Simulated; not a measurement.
# FeCu (Cmmm): convergence with k mesh

Aim: find how far k mesh must go before the results for FeCu settle, at PBE. This setting moves, with any that are tied to it; all else stays.

Program: an electronic-structure code. These are calculated values, not measurements. Logs are shortened: lines on timing, memory, paths and dates and some standing lists are left out, and cuts for length are marked.

## Step 1: The structure

The structure is orthorhombic, space group Cmmm (No. 65). The conventional cell has a = 2.877 Å, b = 3.976 Å, c = 4.138 Å, α = 90.00°, β = 90.00°, γ = 90.00°. Cu (site symmetry mmm) is surrounded by 4 Cu at 2.45 Å and 4 Fe at 2.52 Å. Around Fe (site symmetry mmm) lie 4 Fe at 2.45 Å and 4 Cu at 2.52 Å.

The cell comes from a database or a generator and needn't be the stable form of this composition.

## Step 2: With k mesh 3 × 3 × 2

The input, input.yaml:

```yaml
crystal:
  lattice:
    - [1.438272, -1.987934, 0.0]
    - [1.438272, 1.987934, 0.0]
    - [0.0, 0.0, 4.138135]
  atoms:
    - { symbol: Cu, position: [0.5, 0.5, 0.5], spin: 0.6 }
    - { symbol: Fe, position: [0.0, 0.0, 0.0], spin: 3.0 }
hamiltonian:
  xc: pbe
  pseudopotentials: { kind: nc }
magnetization:
  spin_polarized: true
kpoints:
  mp_grid: { grid: [3, 3, 2] }
scf:
  occupations: { method: gaussian, width: 0.1 }
output:
  forces: true
  stress: true
  eigenvalues: true
```

Potentials or basis: NC.

On the command line:

```bash
$ dft run input.yaml --threads 2 --pin off --max-ram 5632MiB --backend cpu --events-out ev --progress --plain --runs-dir out
```

Run time: 2 s. Hardware: 2 threads of Arm Neoverse V2, shared host; peak memory 0.28 GiB.

What came out:

| Item | Value |
| --- | --- |
| Free energy | -8702.2926 eV |
| Pressure | 3.4 GPa |
| Band gap on the k mesh | none (metal or under the smearing width) |
| Net moment | 3.04 μB per cell |
| Absolute moment | 3.21 μB per cell |
| Site moments | Cu +0.14; Fe +2.88 μB |

## Step 3: With k mesh 4 × 4 × 3

Edit input.yaml of step 2 so:

```diff
@@ -14,3 +14,3 @@
 kpoints:
-  mp_grid: { grid: [3, 3, 2] }
+  mp_grid: { grid: [4, 4, 3] }
 scf:
```

Potentials or basis: NC.

On the command line:

```bash
$ dft run input.yaml --threads 2 --pin off --max-ram 5632MiB --backend cpu --events-out ev --progress --plain --runs-dir out
```

It took 3.3 s on 2 threads of Arm Neoverse V2, shared host; peak memory 0.3 GiB.

What came out:

```yaml
Free_energy: -8702.0216 eV
Pressure: -2.1 GPa
Band_gap_on_the_k_mesh: none (metal or under the smearing width)
Net_moment: 2.10 μB per cell
Absolute_moment: 2.41 μB per cell
Site_moments: Cu +0.01; Fe +2.17 μB
```

## Step 4: With k mesh 5 × 5 × 3

Edit input.yaml of step 3 so:

```diff
@@ -14,3 +14,3 @@
 kpoints:
-  mp_grid: { grid: [4, 4, 3] }
+  mp_grid: { grid: [5, 5, 3] }
 scf:
```

On the command line:

```bash
$ dft run input.yaml --threads 2 --pin off --max-ram 5632MiB --backend cpu --events-out ev --progress --plain --runs-dir out
```

Run time: 5.1 s. Hardware: 2 threads of Arm Neoverse V2, shared host; peak memory 0.31 GiB.

What came out:

| Item | Value |
| --- | --- |
| Free energy | -8702.1358 eV |
| Pressure | 3.3 GPa |
| Band gap on the k mesh | none (metal or under the smearing width) |
| Net moment | 2.81 μB per cell |
| Absolute moment | 3.02 μB per cell |
| Site moments | Cu +0.13; Fe +2.70 μB |

## Step 5: With k mesh 6 × 6 × 4

Edit input.yaml of step 4 so:

```diff
@@ -14,3 +14,3 @@
 kpoints:
-  mp_grid: { grid: [5, 5, 3] }
+  mp_grid: { grid: [6, 6, 4] }
 scf:
```

On the command line:

```bash
$ dft run input.yaml --threads 2 --pin off --max-ram 5632MiB --backend cpu --events-out ev --progress --plain --runs-dir out
```

Wall time 7.4 s (2 threads of Arm Neoverse V2, shared host); peak memory 0.38 GiB.

Results:

```
Free energy            : -8702.1493 eV
Pressure               : 1.0 GPa
Band gap on the k mesh : none (metal or under the smearing width)
Net moment             : 2.61 μB per cell
Absolute moment        : 2.84 μB per cell
Site moments           : Cu +0.09; Fe +2.55 μB
```

## Step 6: With k mesh 8 × 8 × 5

Edit input.yaml of step 5 so:

```diff
@@ -14,3 +14,3 @@
 kpoints:
-  mp_grid: { grid: [6, 6, 4] }
+  mp_grid: { grid: [8, 8, 5] }
 scf:
```

Potentials or basis: NC.

On the command line:

```bash
$ dft run input.yaml --threads 2 --pin off --max-ram 5632MiB --backend cpu --events-out ev --progress --plain --runs-dir out
```

Wall time 13 s (2 threads of Arm Neoverse V2, shared host); peak memory 0.44 GiB.

The run converged. Its results:

```
Free energy            : -8702.1257 eV
Pressure               : 1.2 GPa
Band gap on the k mesh : none (metal or under the smearing width)
Net moment             : 2.59 μB per cell
Absolute moment        : 2.84 μB per cell
Site moments           : Cu +0.09; Fe +2.54 μB
```

## Step 7: With k mesh 10 × 10 × 6

Edit input.yaml of step 6 so:

```diff
@@ -14,3 +14,3 @@
 kpoints:
-  mp_grid: { grid: [8, 8, 5] }
+  mp_grid: { grid: [10, 10, 6] }
 scf:
```

On the command line:

```bash
$ dft run input.yaml --threads 2 --pin off --max-ram 5632MiB --backend cpu --events-out ev --progress --plain --runs-dir out
```

It took 28 s on 2 threads of Arm Neoverse V2, shared host; peak memory 0.6 GiB.

It converged, with:

```yaml
Free_energy: -8702.1292 eV
Pressure: 1.5 GPa
Band_gap_on_the_k_mesh: none (metal or under the smearing width)
Net_moment: 2.64 μB per cell
Absolute_moment: 2.87 μB per cell
Site_moments: Cu +0.10; Fe +2.58 μB
```

## Step 8: With k mesh 13 × 13 × 7

Edit input.yaml of step 7 so:

```diff
@@ -14,3 +14,3 @@
 kpoints:
-  mp_grid: { grid: [10, 10, 6] }
+  mp_grid: { grid: [13, 13, 7] }
 scf:
```

On the command line:

```bash
$ dft run input.yaml --threads 2 --pin off --max-ram 5632MiB --backend cpu --events-out ev --progress --plain --runs-dir out
```

Wall time 53 s (2 threads of Arm Neoverse V2, shared host); peak memory 0.77 GiB.

The run converged. Its results:

```
Free energy            : -8702.1230 eV
Pressure               : 0.7 GPa
Band gap on the k mesh : none (metal or under the smearing width)
Net moment             : 2.54 μB per cell
Absolute moment        : 2.79 μB per cell
Site moments           : Cu +0.08; Fe +2.50 μB
```

## Step 9: With k mesh 15 × 15 × 9

Edit input.yaml of step 8 so:

```diff
@@ -14,3 +14,3 @@
 kpoints:
-  mp_grid: { grid: [13, 13, 7] }
+  mp_grid: { grid: [15, 15, 9] }
 scf:
```

Potentials or basis: NC.

On the command line:

```bash
$ dft run input.yaml --threads 2 --pin off --max-ram 5632MiB --backend cpu --events-out ev --progress --plain --runs-dir out
```

It took 59 s on 2 threads of Arm Neoverse V2, shared host; peak memory 1.1 GiB.

Results (log left out):

```
Free energy            : -8702.1229 eV
Pressure               : 1.0 GPa
Band gap on the k mesh : none (metal or under the smearing width)
Net moment             : 2.58 μB per cell
Absolute moment        : 2.82 μB per cell
Site moments           : Cu +0.09; Fe +2.53 μB
```

## Step 10: With k mesh 18 × 18 × 11

Edit input.yaml of step 9 so:

```diff
@@ -14,3 +14,3 @@
 kpoints:
-  mp_grid: { grid: [15, 15, 9] }
+  mp_grid: { grid: [18, 18, 11] }
 scf:
```

Potentials or basis: NC.

On the command line:

```bash
$ dft run input.yaml --threads 2 --pin off --max-ram 5632MiB --backend cpu --events-out ev --progress --plain --runs-dir out
```

What it wrote:

```text
Warning: RAYON_NUM_THREADS=2 ignored (pool sized by the plan → 2); use --threads N
Engine: dft, aarch64-unknown-linux-gnu
Pseudopotentials: kind: nc
Pseudopotential: Cu, nc, valence charge 19, recommended cutoff 1251.723767 eV (normal), Cu.nc.paw
Pseudopotential: Fe, nc, valence charge 16, recommended cutoff 1224.512381 eV (normal), Fe.nc.paw
Functional definition: PBE
  parameter kappa = 0.804
  parameter beta = 0.06672455060314922
  exchange = pbe_x(kappa = kappa, mu = beta*pi^2/3)
  correlation = pbe_c(beta = beta)
Crystal: 2 atoms, lattice volume = 23.663 Å³
Basis set: ecut = 1251.723767 eV, 2393 PW (Γ), exchange–correlation on 60×60×96 points (8 copies of the dense FFT grid, shifted against one another)
Bands: 24, of which v1, the nominal top of the filled ones, is band 18 counted from 1 (17 counted from 0)
Symmetry: 8 space group operations
Space group: Cmmm (ITA 65), of the structure as read, at distance tolerance 2.9e-5 Å
Magnetic group: BNS 65.481 (UNI 579), of the structure as read, at distance tolerance 2.9e-5 Å
k-points: 546 of 3564
Non-local potential: Cu, projectors of the file, l = 0: 2, l = 1: 2, l = 2: 2, l = 3: 1
Non-local potential: Fe, projectors of the file, l = 0: 2, l = 1: 2, l = 2: 2
Initial density: superposition of atomic densities (chi_scale 0.1, normalization cell)
Starting moments: Σ|m| = 3.6 μB on 2 of 2 sites
Initial wavefunctions: pseudopotential atomic-orbital guess
Functional: x = pbe(κ = 0.804, μ = 0.2195149727645171), c = pbe(β = 0.06672455060314922)
SCF iter   1: F=—  HF=-8708.180655 eV  |F-HF|=—  |Δ(HF+E_count)|=         —  Δρ=5.19e-1 (↑2.46e-1 ↓5.19e-1)  dr2=1.55e2  dr2_m=7.93e0  M=2.035 μB ∫|m|=2.113 μB  β_m=0.30  ethr=3.10e-3  ⟨swp⟩=5.5  Hψ=105892  notcnv=0
preconditioner: auto → none  [metal: Δε(μ)=0.001 eV  Ē_g=10.177 eV  σ=0.100 eV  W_gap=0.00  n_scr=6 (ndim 8)  ℏωp=33.3 eV  f_vac=0.000  D(μ)=3.75/eV (n_scr^D=58)  sad-step TF]
SCF iter   2: F=—  HF=-8706.618128 eV  |F-HF|=—  |Δ(HF+E_count)|=    1.56e0  Δρ=2.40e-1 (↑2.40e-1 ↓2.27e-1)  dr2=3.16e1  dr2_m=2.24e0  M=1.582 μB ∫|m|=1.716 μB  β_m=0.30  ethr=3.10e-3  ⟨swp⟩=3.6  Hψ=66535  notcnv=0  defer=1240
SCF iter   3: F=—  HF=-8702.916522 eV  |F-HF|=—  |Δ(HF+E_count)|=    3.70e0  Δρ=1.43e-1 (↑7.42e-2 ↓1.43e-1)  dr2=7.08e0  dr2_m=7.73e-1  M=2.090 μB ∫|m|=2.231 μB  β_m=0.30  ethr=3.10e-3  ⟨swp⟩=3.0  Hψ=63600  notcnv=0  defer=1559
SCF iter   4: F=—  HF=-8702.179299 eV  |F-HF|=—  |Δ(HF+E_count)|=   7.37e-1  Δρ=8.08e-2 (↑2.93e-2 ↓8.08e-2)  dr2=1.64e0  dr2_m=4.19e-1  M=2.288 μB ∫|m|=2.418 μB  β_m=0.30  ethr=3.10e-3  ⟨swp⟩=2.3  Hψ=50328  notcnv=0  defer=1611
SCF iter   5: F=—  HF=-8702.056271 eV  |F-HF|=—  |Δ(HF+E_count)|=   1.23e-1  Δρ=4.81e-2 (↑2.36e-2 ↓4.81e-2)  dr2=2.53e-1  dr2_m=2.53e-1  M=2.380 μB ∫|m|=2.525 μB  β_m=0.30  ethr=3.10e-3  ⟨swp⟩=1.2  Hψ=35139  notcnv=0  defer=1588
SCF iter   6: F=—  HF=-8702.080794 eV  |F-HF|=—  |Δ(HF+E_count)|=   2.45e-2  Δρ=3.42e-2 (↑3.42e-2 ↓2.01e-2)  dr2=2.01e-1  dr2_m=1.34e-1  M=2.407 μB ∫|m|=2.573 μB  β_m=0.30  ethr=7.24e-4  ⟨swp⟩=2.6  Hψ=37649  notcnv=0  defer=1602
SCF iter   7: F=—  HF=-8702.083269 eV  |F-HF|=—  |Δ(HF+E_count)|=   2.47e-3  Δρ=2.46e-2 (↑2.46e-2 ↓1.84e-2)  dr2=3.23e-2  dr2_m=9.60e-2  M=2.435 μB ∫|m|=2.612 μB  β_m=0.30  ethr=5.75e-4  ⟨swp⟩=1.1  Hψ=34878  notcnv=0  defer=1535
Mixer restart at iter 7: flushing history
spin-set hold released at iteration 7 (site moments contracting): the magnetisation degrees of freedom join the quasi-Newton model from the next iteration; the mixer history was flushed
SCF iter   8: F=—  HF=-8702.104422 eV  |F-HF|=—  |Δ(HF+E_count)|=   2.12e-2  Δρ=2.64e-2 (↑1.16e-2 ↓2.64e-2)  dr2=9.56e-2  dr2_m=7.17e-2  M=2.463 μB ∫|m|=2.648 μB  β_m=0.34  ethr=9.24e-5  ⟨swp⟩=2.1  Hψ=37699  notcnv=0  defer=1532
SCF iter   9: F=—  HF=-8702.129184 eV  |F-HF|=—  |Δ(HF+E_count)|=   2.48e-2  Δρ=2.57e-2 (↑2.57e-2 ↓1.15e-2)  dr2=2.44e-1  dr2_m=3.66e-2  M=2.461 μB ∫|m|=2.663 μB  β_m=0.07  ethr=9.24e-5  ⟨swp⟩=2.7  Hψ=53467  notcnv=0  defer=1536
SCF iter  10: F=—  HF=-8702.110020 eV  |F-HF|=—  |Δ(HF+E_count)|=   1.92e-2  Δρ=1.21e-2 (↑1.21e-2 ↓1.21e-2)  dr2=4.29e-4  dr2_m=3.11e-2  M=2.492 μB ∫|m|=2.695 μB  β_m=0.09  ethr=9.24e-5  ⟨swp⟩=2.1  Hψ=36925  notcnv=0  defer=1534
SCF iter  11: F=—  HF=-8702.117093 eV  |F-HF|=—  |Δ(HF+E_count)|=   7.07e-3  Δρ=8.80e-3 (↑8.80e-3 ↓7.58e-3)  dr2=1.86e-3  dr2_m=1.40e-2  M=2.514 μB ∫|m|=2.728 μB  β_m=0.28  ethr=1.22e-6  ⟨swp⟩=2.0  Hψ=51695  notcnv=0  defer=1538
SCF iter  12: F=—  HF=-8702.123015 eV  |F-HF|=—  |Δ(HF+E_count)|=   5.92e-3  Δρ=2.03e-3 (↑2.03e-3 ↓1.78e-3)  dr2=2.63e-4  dr2_m=6.88e-4  M=2.559 μB ∫|m|=2.794 μB  β_m=0.35  ethr=1.22e-6  ⟨swp⟩=2.2  Hψ=43524  notcnv=0  defer=1538
SCF iter  13: F=—  HF=-8702.123139 eV  |F-HF|=—  |Δ(HF+E_count)|=   1.24e-4  Δρ=6.17e-4 (↑4.91e-4 ↓6.17e-4)  dr2=1.79e-5  dr2_m=5.07e-5  M=2.566 μB ∫|m|=2.803 μB  β_m=0.50  ethr=7.51e-7  ⟨swp⟩=1.7  Hψ=30162  notcnv=0  defer=1539
SCF iter  14: F=—  HF=-8702.123151 eV  |F-HF|=—  |Δ(HF+E_count)|=   1.14e-5  Δρ=1.87e-4 (↑1.27e-4 ↓1.87e-4)  dr2=8.69e-7  dr2_m=4.97e-6  M=2.570 μB ∫|m|=2.809 μB  β_m=0.75  ethr=5.12e-8  ⟨swp⟩=2.3  Hψ=42490  notcnv=0  defer=1539
SCF iter  15: F=—  HF=-8702.123152 eV  |F-HF|=—  |Δ(HF+E_count)|=   1.70e-6  Δρ=6.15e-5 (↑4.58e-5 ↓6.15e-5)  dr2=4.01e-7  dr2_m=4.93e-7  M=2.570 μB ∫|m|=2.809 μB  β_m=0.84  ethr=2.48e-9  ⟨swp⟩=2.0  Hψ=42631  notcnv=0  defer=1539
SCF iter  16: F=—  HF=-8702.123153 eV  |F-HF|=—  |Δ(HF+E_count)|=   1.41e-7  Δρ=2.05e-5 (↑9.10e-6 ↓2.05e-5)  dr2=5.03e-8  dr2_m=2.59e-8  M=2.570 μB ∫|m|=2.810 μB  β_m=0.77  ethr=2.86e-10  ⟨swp⟩=8.3  Hψ=119536  notcnv=0
SCF iter  17: F=-8702.123153 eV  HF=-8702.123153 eV  |F-HF|=1.47e-9  |Δ(HF+E_count)|=   7.29e-9  Δρ=4.12e-6 (↑4.12e-6 ↓3.13e-6)  dr2=2.52e-9  dr2_m=1.74e-9  M=2.570 μB ∫|m|=2.810 μB  ethr=1.44e-10  ⟨swp⟩=3.7  Hψ=74042  notcnv=0
SCF 1 converged in 17 iterations: F = -8702.123153 eV  dr2 = 2.52e-9
SCF converged after 17 iterations
Magnetization: 2.5702 μB (18.7851 up, 16.2149 down)
Absolute magnetization: 2.8097 μB (∫|ρ↑−ρ↓|)
Spin contamination: 0.0918 ħ² per cell (⟨S²⟩ above its minimum at these occupations)
Per-site moments (μB) at R_I (Å): [(0.09004737468899585, 1.0121398387587266), (2.520505991404572, 1.0121398387587266)]
Free energy (F): -8702.123153 eV
Harris-Foulkes:  -8702.123153 eV  (|F-HF|=1.47e-9)
Internal energy: -8702.114074 eV  (E = F + TS)
E sigma→0 (E₀):  -8702.118613 eV
Entropy (-TS):   -0.009079 eV (-4.539 meV/atom)
Fermi energy:    17.699329 eV
--- Per-component energies (eV) ---
  E_band       = -573.805035
  E_kinetic    = 3935.602672
  E_local      = -7077.340328  (includes V_loc(G=0)·N_el)
  E_nonlocal   = -1101.654780
  E_hartree    = 2418.547881
  E_xc         = -1272.325115
  E_vxc        = -1167.510692  (∫ρ·V_xc dr)
  E_ewald      = -5604.944404
  E_smearing   = -0.009079  (= −TS)
  E_closure    = 0.000000  (closes the sum)
  Σ components = -8702.123153   (vs F -8702.123153, Δ=0.00e0)
--- Forces (eV/Å), atoms counted from 1 ---
  atom   1  Cu    -0.00000000     0.00000000     0.00000000
  atom   2  Fe    -0.00000000     0.00000000     0.00000000
  max |Σ_I F_I| component: 1.01e-28 eV/Å
--- Stress (GPa, compression-positive) ---
        1.215952       0.000000       0.000000
        0.000000       0.259170       0.000000
        0.000000       0.000000       1.084921
  P = ⅓ Tr σ = 0.8533 GPa (8.533 kbar)
--- Band table (eV; the first three rows and the last of 1092) ---
  k-point 0 ↑: bands = ["-95.1917", "-70.4869", "-52.6154", "-52.5238", "-52.4819", "-36.7885", "-36.4297", "-36.2900", "8.6100", "12.4983", "13.7590", "14.6210", "14.6482", "14.8073", "15.4370", "15.4830", "16.3860", "16.3910", "16.7970", "17.0416", "22.7057", "35.3574", "36.1176", "39.7766"]
  k-point 1 ↑: bands = ["-95.1917", "-70.4869", "-52.6154", "-52.5238", "-52.4819", "-36.7886", "-36.4298", "-36.2900", "8.6877", "12.4795", "13.7700", "14.6138", "14.6772", "14.7947", "15.4371", "15.4639", "16.3738", "16.3885", "16.7104", "16.7562", "23.2157", "35.4512", "36.2421", "39.7825"]
  k-point 2 ↑: bands = ["-95.1917", "-70.4869", "-52.6153", "-52.5238", "-52.4819", "-36.7889", "-36.4298", "-36.2900", "8.9182", "12.4004", "13.8008", "14.5866", "14.7595", "14.7610", "15.4022", "15.4373", "15.9768", "16.3798", "16.3816", "16.6410", "24.4786", "35.7303", "36.6084", "38.7667"]
  k-point 545 ↓: bands = ["-95.0437", "-67.9230", "-52.4610", "-52.4371", "-52.4163", "-34.1549", "-34.0058", "-33.9688", "13.2462", "13.7617", "14.7173", "14.9077", "15.3493", "15.5454", "16.2454", "17.6580", "18.3587", "20.1210", "21.7962", "22.7653", "23.4335", "26.0598", "29.1562", "30.7324"]
```

Run time: 1.8 min. Hardware: 2 threads of Arm Neoverse V2, shared host; peak memory 1.6 GiB.

Results:

```yaml
Free_energy: -8702.1232 eV
Pressure: 0.9 GPa
Band_gap_on_the_k_mesh: none (metal or under the smearing width)
Net_moment: 2.57 μB per cell
Absolute_moment: 2.81 μB per cell
Site_moments: Cu +0.09; Fe +2.52 μB
```

## Step 11: Summary

| k mesh | energy less the tightest run, at zero smearing (meV/atom) | pressure (GPa) | absolute moment (μB) | SCF cycles | CPU time (s) | peak memory (GiB) |
| --- | --- | --- | --- | --- | --- | --- |
| 3 × 3 × 2 | -85.88 | 3.40 | 3.21 | 16 | 3.9 | 0.28 |
| 4 × 4 × 3 | 51.96 | -2.11 | 2.41 | 19 | 6.4 | 0.3 |
| 5 × 5 × 3 | -6.34 | 3.35 | 3.02 | 23 | 9.8 | 0.31 |
| 6 × 6 × 4 | -12.84 | 0.95 | 2.84 | 16 | 14 | 0.38 |
| 8 × 8 × 5 | -1.37 | 1.25 | 2.84 | 18 | 26 | 0.44 |
| 10 × 10 × 6 | -3.14 | 1.51 | 2.87 | 17 | 53 | 0.6 |
| 13 × 13 × 7 | 0.20 | 0.73 | 2.79 | 20 | 100 | 0.77 |
| 15 × 15 × 9 | 0.08 | 1.02 | 2.82 | 16 | 120 | 1.1 |
| 18 × 18 × 11 | 0.00 | 0.85 | 2.81 | 17 | 220 | 1.6 |

Against the tightest run, the energy stays within 1 meV/atom from 13 × 13 × 7 on; the absolute moment stays within 0.02 μB from 13 × 13 × 7 on. Not settled before the last step: the pressure (to 0.1 GPa). Meshes of other sizes hit other points, so gaps and Fermi surfaces needn't settle smoothly. The tightest run that finished is the yardstick and may itself not be fully converged.
